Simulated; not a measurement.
# W$_{2}$C: symmetry broken, then relaxed

The calculation used an electronic-structure code, DFT PBE, scalar-relativistic, plane waves, PAW. The runs took a 420 eV cutoff, a Γ-centred 12×12×8 mesh and Gaussian smearing (0.15 eV). Spin–orbit coupling is left out, which can shift energies with elements as heavy as these. No spin polarisation. Energies are free energies at this smearing, counted from the undisturbed cell; pressure is positive in compression.

Zero of the scan (relaxed at this level; it needn't be the usual structure):

```yaml
crystal:
  lattice:
    - [3.06112, 0.00000, 0.00000]
    - [-1.53056, 2.65101, 0.00000]
    - [0.00000, 0.00000, 4.67825]
  atoms:
    - { symbol: W, position: [0.33333, 0.66667, 0.74638] }
    - { symbol: W, position: [0.66667, 0.33333, 0.25362] }
    - { symbol: C, position: [0.00000, 0.00000, 0.00000] }
```

The atoms are displaced (Å, in the unstrained cell):

```tsv
atom	ux	uy	uz
W1	-0.192	0.012	0.053
W2	0.096	-0.006	-0.027
C3	0.096	-0.006	-0.027
```

The atoms are then relaxed in that fixed cell.

Q: Does the relaxation return to the undisturbed structure?

A: Yes (up to a choice of domain or origin): same space group and volume, and an energy 0.0 meV/atom from it. The disturbance itself cost 209.0 meV/atom. The final space group reads P-3m1 (tolerance 0.05 Å) and the volume changes by 0.00 %.

Final structure:

```
W C
1.0
     3.06112    0.00000    0.00000
    -1.53056    2.65101    0.00000
     0.00000    0.00000    4.67825
W C
2 1
Direct
  0.33333 0.66682 0.74633
  0.66668 0.33322 0.25366
  0.99999 0.99997 0.00001
```

The relaxation, step by step (energy from the first step):

```tsv
step	ΔE (meV/atom)	largest force component (eV/Å)	pressure (GPa)
1	0.0	4.011	n/a
2	-166.5	1.347	n/a
3	-204.6	0.400	n/a
4	-209.0	0.006	n/a
5	-209.0	0.006	n/a
```

Frames along the relaxation (Å, eV/Å):

```xyz
3
Lattice="3.061 0.000 0.000 -1.531 2.651 0.000 0.000 0.000 4.678" Properties=species:S:1:pos:R:3:forces:R:3 pbc="T T T" step=1
W    -0.192    1.779    3.545    4.011   -1.545   -3.302
W     1.627    0.878    1.160   -0.536    0.189    1.484
C     0.096   -0.006   -0.027   -3.475    1.356    1.818
3
Lattice="3.061 0.000 0.000 -1.531 2.651 0.000 0.000 0.000 4.678" Properties=species:S:1:pos:R:3:forces:R:3 pbc="T T T" step=2
W    -0.080    1.780    3.474    1.246   -0.442    0.292
W     1.558    0.886    1.232    0.102   -0.069   -1.129
C     0.052   -0.014   -0.028   -1.347    0.512    0.837
3
Lattice="3.061 0.000 0.000 -1.531 2.651 0.000 0.000 0.000 4.678" Properties=species:S:1:pos:R:3:forces:R:3 pbc="T T T" step=3
W    -0.021    1.774    3.492    0.344   -0.154    0.003
W     1.536    0.886    1.200    0.055   -0.082   -0.355
C     0.016   -0.009   -0.014   -0.400    0.236    0.352
3
Lattice="3.061 0.000 0.000 -1.531 2.651 0.000 0.000 0.000 4.678" Properties=species:S:1:pos:R:3:forces:R:3 pbc="T T T" step=4
W     0.000    1.768    3.492    0.002   -0.005    0.006
W     1.531    0.883    1.187   -0.002    0.002   -0.006
C     0.000    0.000    0.000    0.000    0.002   -0.001
3
Lattice="3.061 0.000 0.000 -1.531 2.651 0.000 0.000 0.000 4.678" Properties=species:S:1:pos:R:3:forces:R:3 pbc="T T T" step=5
W     0.000    1.768    3.492    0.003   -0.005    0.006
W     1.531    0.883    1.187   -0.002    0.002   -0.006
C     0.000    0.000    0.000    0.000    0.002   -0.001
```

Cost: 3 runs of about 3 core-minutes in all, on Arm Neoverse V2 (shared hosts).